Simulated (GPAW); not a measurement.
Runs of GPAW 26.7.0 on TbO2. Symmetry: Fm-3m, No. 225, cubic system. Conventional cell: a = 5.220 Å, b = 5.220 Å, c = 5.220 Å, α = 90.00°, β = 90.00°, γ = 90.00°. Around Tb (site symmetry m-3m) lie 8 O at 2.26 Å. Around O (site symmetry -43m) lie 4 Tb at 2.26 Å. 

```tsv
task	level	potentials or basis	k mesh	band path	band points	gap on the mesh (eV)	pressure (GPa)	moment (μB)
band structure	r2SCAN	GPAW PAW data sets (gpaw-data 1.2.1), pw	7 × 7 × 7	GXWKGLUWLK,UX	80	0.74	7.8	7.00
band structure	r2SCAN	GPAW PAW data sets (gpaw-data 1.2.1), pw	7 × 7 × 7	GXWKGLUWLK,UX	60	0.74	7.8	7.00
band structure	LDA	the program's PAW data sets (release 1.2.1) made for this functional, pw	7 × 7 × 7	GXWKGLUWLK,UX	80	(b)	0.9	(a)
band structure	PBE	GPAW PAW data sets (gpaw-data 1.2.1), pw	7 × 7 × 7	GXWKGLUWLK,UX	80	0.25	13.9	6.98
```

Alike in all rows: spin collinear, ferromagnetic start; cell as given; cutoff (eV) 800; smearing fermi-dirac 0.05 eV.

Q: Fill in the values left out.

A: (a) 6.97; (b) 0.20.

Caveats: one-centre terms of the f shell are cut off; the magnetic or orbital state may not be the lowest; spin-orbit coupling is left out, which moves the levels of the heavy elements; without U or exact exchange the f levels are misplaced, which can close gaps and shift moments and volumes; the PAW data sets were made with another functional, which shifts forces and pressure a little (some runs); the mesh misses the band edges, which the band path finds closer together (some runs).

A k mesh can miss the band edges, and the runs leave out spin-orbit coupling on Tb.

Wall times with 3 atoms in the input: LDA band structure, 2.5 min; PBE band structure, 2.6 min; r2SCAN band structure (2 runs), 6.7 to 7.2 min each. They ran on one thread of Arm Neoverse V2. Each time covers all that its run computed. The hosts were shared, so the times are rough.
